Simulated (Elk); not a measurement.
**Compton profiles of Bi₂Te₃ (R-3m)**

```
Bi Te
1.0
     2.19300    1.26613   10.16567
    -2.19300    1.26613   10.16567
     0.00000   -2.53226   10.16567
Bi Te
2 3
Direct
  0.40000 0.40000 0.40000
  0.60000 0.60000 0.60000
  0.00000 0.00000 0.00000
  0.20950 0.20950 0.20950
  0.79050 0.79050 0.79050
```

Unless marked otherwise, the numbers come from PBEsol, all-electron APW+lo in Elk 11.2.3 with local patches, scalar-relativistic. k mesh 6×6×6, Fermi-Dirac smearing of 0.027 eV, RKmax 7.5. Cell and positions are as listed in the database, not relaxed.

The momentum density of the 78 electrons in bands (cores left out) is summed up to 8 bohr⁻¹ and integrated over planes: J(p) = ∬ ρ(p) d²p⊥, in electrons a cell per bohr⁻¹, impulse approximation, no correlation correction.

Task: What are the directional profiles (Cartesian directions)?

Result: 

```tsv
p (bohr⁻¹)	J[x]	J[y]	J[z]
0.00	28.877	28.645	28.780
0.25	27.301	27.359	27.897
0.50	22.879	23.131	23.101
0.75	16.349	16.130	15.916
1.00	10.981	11.039	10.975
1.25	9.457	9.458	9.441
1.50	8.546	8.532	8.523
1.75	7.541	7.562	7.579
2.00	6.512	6.502	6.505
2.25	5.427	5.411	5.410
2.50	4.345	4.374	4.366
2.75	3.459	3.447	3.444
3.00	2.688	2.677	2.670
3.25	2.024	2.038	2.031
3.50	1.522	1.520	1.515
3.75	1.122	1.117	1.111
4.00	0.811	0.814	0.809
```

Task: How many electrons have |p| along the first direction under 4 bohr⁻¹, and how large is the anisotropy?

Result: Twice the area under J[x] is 72.50 (the cutoff trims the planes, and the coarse grid in p adds an error of a per cent or so) of 78; the rest lies at higher momentum, in the tails that orthogonality to the cores and any tightly bound shells give, or beyond the cutoff. Against J[x], the largest difference is J[z] − J[x] near p = 0.25, 0.596, or 2.1 % of J(0).

Keep in mind: no spin-orbit coupling on heavy atoms; this read-out of Elk was held against a second program or published values on a few crystals only; momentum cutoff trims the tails of tight shells.

The Elk run behind this (5 atoms in its input) took 30 min (wall time) on 2 threads of Arm Neoverse V1. Command: `OMP_NUM_THREADS=2 elk`. The host was shared with other jobs.
